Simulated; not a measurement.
Runs of the program on HgS. It takes space group F-43m (No. 216, cubic). The conventional cell has a = 5.852 Å, b = 5.852 Å, c = 5.852 Å, α = 90.00°, β = 90.00°, γ = 90.00°. Hg (site symmetry -43m) has 4 S at 2.53 Å as nearest neighbours. S (site symmetry -43m) has 4 Hg at 2.53 Å as nearest neighbours. Measurements of this composition are mostly on another form, of space group No. 152.

```tsv
task	spin	cell	k mesh	points for each segment of the path	gap on the mesh (eV)	pressure (GPa)
single point	off	as given	8 × 8 × 8	-	none	4.3
relaxation of cell and atoms	off	relaxed	6 × 6 × 6	-	none	0.0
band structure	off	as given	6 × 6 × 6	14	none	4.3
band structure	SOC, no magnetisation	as given	6 × 6 × 6	14	(a)	3.6
```

Alike in all rows: level PBE; potentials or basis built-in PAW; cutoff (eV) 420; smearing fermi-dirac 0.05 eV.

Problem. Estimate the missing entries.

Solution. (a) 0.11.

Caveats: the plane-wave basis is chosen anew once the cell has moved, so the energies of steps on either side of that aren't comparable (some runs); spin-orbit coupling is left out, which moves the levels of the heavy elements (some runs); the k mesh misses the band edges, so the gap on the mesh is wider than the one along the path (some runs).

A k mesh can miss the band edges, and rows without SOC leave out spin-orbit coupling on Hg.

A gap of «none» marks a metal or a gap under the smearing width.

Wall times with 2 atoms in the input: PBE single point, 1.6 s; PBE band structure, 3.3 s; PBE cell relaxation, 3.3 s; PBE band structure with spin-orbit coupling, 14 s. They ran on 2 threads of Arm Neoverse V1. Launch command: `dft run input.yaml --threads 2 --pin off --max-ram 5632MiB --backend cpu --events-out ev --progress --plain --runs-dir out`. This isn't a like-for-like benchmark. The hosts were shared with other jobs. The program was a development build.
